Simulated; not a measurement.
**KSrCO3F: which input changes reach the field gradients?**

Cell: a measured structure from the Crystallography Open Database (COD), its atoms then relaxed with PBE in this cell.

```cif
data_KSrCO3F
_symmetry_space_group_name_H-M 'P-6m2'
_symmetry_Int_Tables_number 187
_cell_length_a 5.2598
_cell_length_b 5.2598
_cell_length_c 4.6956
_cell_angle_alpha 90.000
_cell_angle_beta 90.000
_cell_angle_gamma 120.000
loop_
_atom_site_label
_atom_site_type_symbol
_atom_site_symmetry_multiplicity
_atom_site_Wyckoff_symbol
_atom_site_fract_x
_atom_site_fract_y
_atom_site_fract_z
K K 1 a 0.0000 0.0000 0.0000
Sr Sr 1 f 0.6667 0.3333 0.5000
C C 1 d 0.3333 0.6667 0.5000
O O 3 k 0.6181 0.8091 0.5000
F F 1 e 0.6667 0.3333 0.0000
```

One atom of each set is listed.

Reference run. Computed with an electronic-structure code: DFT, PBE, plane waves and PAW, scalar-relativistic, 420 eV cutoff, Γ-centred 4×4×4 k-points, Fermi–Dirac smearing 0.02 eV.

It gives V_zz (10²¹ V/m²) O 10.98 (η 0.95), Sr -2.96 (η 0.00), C 2.69 (η 0.00), among others. Each of these runs changes the input as listed (caps on SCF iterations aside):

A. hamiltonian.xc: pbe → rpbe
B. kpoints.mp_grid.grid: [4, 4, 4] → [1, 1, 1]; hamiltonian.xc: pbe → pbesol

Task: How does each run end, and how far do the gradients move?

Result: 

```
run     O V_zz (η)   Sr V_zz (η)   C V_zz (η)  largest change of a gradient tensor, all atoms                                                                                                              note
  A   11.10 (0.93)  -3.04 (0.00)  2.70 (0.00)                                            0.20                                                                                                         converged
  B  -13.00 (0.75)  -6.29 (0.00)  2.94 (0.00)                                            5.62  converged; another functional; mesh coarser than the reference's; on O the largest value lies along another axis
```

Run B moves them most, on F (V_zz from -0.68 to -6.29).

Run B changes kpoints.mp_grid.grid, hamiltonian.xc together, so the table can't tell their shares apart.

On the reference run: Without spin–orbit coupling (the program notes it for Sr) the gradients can shift by some per cent, and by up to a factor of two, as the program warns.

Time and hardware: 3 timed runs behind this (inputs of 7 atoms) needed 4.9 to 19 s of wall time each, on one thread of Intel Xeon Platinum 8259CL (Skylake/Cascade Lake). Launch command: `dft run input.yaml --threads 1 --pin off --max-ram 3072MiB --backend cpu --events-out ev --progress --plain --runs-dir out`. The hosts were shared, so the times are rough. The program was a development build.
